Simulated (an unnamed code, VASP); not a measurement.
# One calculation of NiO, two programs

File INCAR:

```
PREC = Accurate
ENCUT = 520
EDIFF = 1E-6
ISMEAR = -1
SIGMA = 0.03
LREAL = F
LASPH = T
NELM = 100
ALGO = Normal
ISIF = 2
LWAVE = F
LCHARG = F
GGA = PE
NBANDS = 15
```

KPOINTS

```
Automatic mesh
0
Gamma
  4 4 4
```

POSCAR

```
NiO
1.0
    0.0000000000      2.0893000000      2.0893000000
    2.0893000000      0.0000000000      2.0893000000
    2.0893000000      2.0893000000      0.0000000000
O Ni
1 1
Direct
    0.5000000000      0.5000000000      0.5000000000
    0.0000000000      0.0000000000      0.0000000000
```

Input for the unnamed code:

```yaml
crystal:
  lattice:
    - [0.0, 2.0893, 2.0893]
    - [2.0893, 0.0, 2.0893]
    - [2.0893, 2.0893, 0.0]
  atoms:
    - { symbol: O, position: [0.5, 0.5, 0.5] }
    - { symbol: Ni, position: [0.0, 0.0, 0.0] }
hamiltonian:
  xc: pbe
  pseudopotentials: { kind: paw }
basis:
  ecutwfc: 420
kpoints:
  mp_grid: { grid: [4, 4, 4] }
scf:
  occupations: { method: fermi_dirac, width: 0.03 }
  lower_state_search: "off"
  max_iter: 80
output:
  forces: true
  stress: true
```

Alike in both runs: task single point; functional PBE; k mesh 4 × 4 × 4; occupations fermi-dirac, width 0.03 eV; no spin polarisation.

|  | VASP | unnamed code |
| --- | --- | --- |
| version | VASP 6.6.1 | unnamed code |
| potentials or method | VASP PAW PBE potentials, release 64 (O, Ni) | PAW, plane waves, scalar-relativistic |
| plane-wave cutoff (eV) | 520 | 420 |
| valence electrons in the cell | 16 | 24 |

The unnamed code gave:

```
pressure (GPa) : 0.5
```

Problem. Which values does VASP return?

Solution. Pressure (GPa): 0.7.

The functional is the same, so the differences come from potentials, cutoffs and numerics. The two sets of potentials don't hold the same shells in valence.

Caveats: the k mesh is coarse (spacing up to 0.65 Å⁻¹), so the values aren't converged; the run has no spin polarisation; semilocal functionals often make such compounds metallic where correlation or magnetic order opens a gap, which also shifts bond lengths. Spin polarisation is off, so any magnetic state and its effect on volume and gap are missing.

Cost of the runs:

- unnamed code: 0.36 s of wall time on 2 threads of an Arm Neoverse V1, started by `dft run input.yaml --threads 2 --pin off --max-ram 5120MiB --backend cpu --events-out ev --progress --plain --runs-dir out`.

Each time is that of a single run on a host shared with other jobs, which can slow it. A time includes anything else that the run computed. The unnamed code was a development build. These times show the scale of the cost.
